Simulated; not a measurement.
All numbers below come from DFT PBE, scalar-relativistic, plane waves, PAW. All cells share a 420 eV cutoff and Γ-centred k meshes spaced at most about 0.3 Å⁻¹ (2π included). No spin polarisation.

Each guess is relaxed in cell and atoms at zero pressure, on a coarse mesh first where it starts far from rest and then on a converged one. The steps can't lower the symmetry of the start, but it can rise. Energies are static (0 K, no zero-point motion).

Two unrelaxed guesses for CdS:

A.

Space group Fdd2 (No. 43). a = 3.690 Å, b = 7.376 Å, c = 11.515 Å, α = 90.00°, β = 90.00°, γ = 90.00°
```csv
atom,site,symmetry,x,y,z
Cd,8a,..2,0.7500,0.2500,0.0632
S,8a,..2,0.5000,0.0000,0.1868
```

B.

Space group P6_3/mmc (No. 194). a = 4.043 Å, b = 4.043 Å, c = 6.202 Å, α = 90.00°, β = 90.00°, γ = 120.00°
```tsv
atom	site	symmetry	x	y	z
Cd	2a	-3m.	0.0000	0.0000	0.0000
S	2c	-6m2	0.3333	0.6667	0.2500
```

Task: Where do they end, and which end is lower?

Result: A ends lower, by 58 meV/atom. A: Fdd2 at 19.6 Å³/atom → Fdd2 at 23.5 Å³/atom; B: P6_3/mmc at 21.9 Å³/atom → P6_3/mmc (nickel arsenide type) at 21.1 Å³/atom. Counting S atoms around Cd (those within 1.25 times the shortest such distance or 1.15 times the sum of covalent radii), the end of A has Cd 4 and the end of B has Cd 6. End of A. Conventional cell: a = 3.879 Å, b = 7.560 Å, c = 12.819 Å. Cd is surrounded by 4 S at 2.58–2.60 Å; S has 4 Cd at 2.58–2.60 Å. End of B. Conventional cell: a = 3.878 Å, c = 6.478 Å. Around Cd lie 6 S at 2.76 Å and 2 Cd at 3.24 Å; around S lie 6 Cd at 2.76 Å.

Shaken at random and relaxed again, the end of A came back. Shaken at random and relaxed again, the end of B came back. Neither end is the lowest form computed: that has the wurtzite type, space group P6_3mc (No. 186), is reached from a cell as deposited in COD and lies 119 meV/atom below the better end. Some candidate types were left out of the draw beforehand, so a known form may be missing.
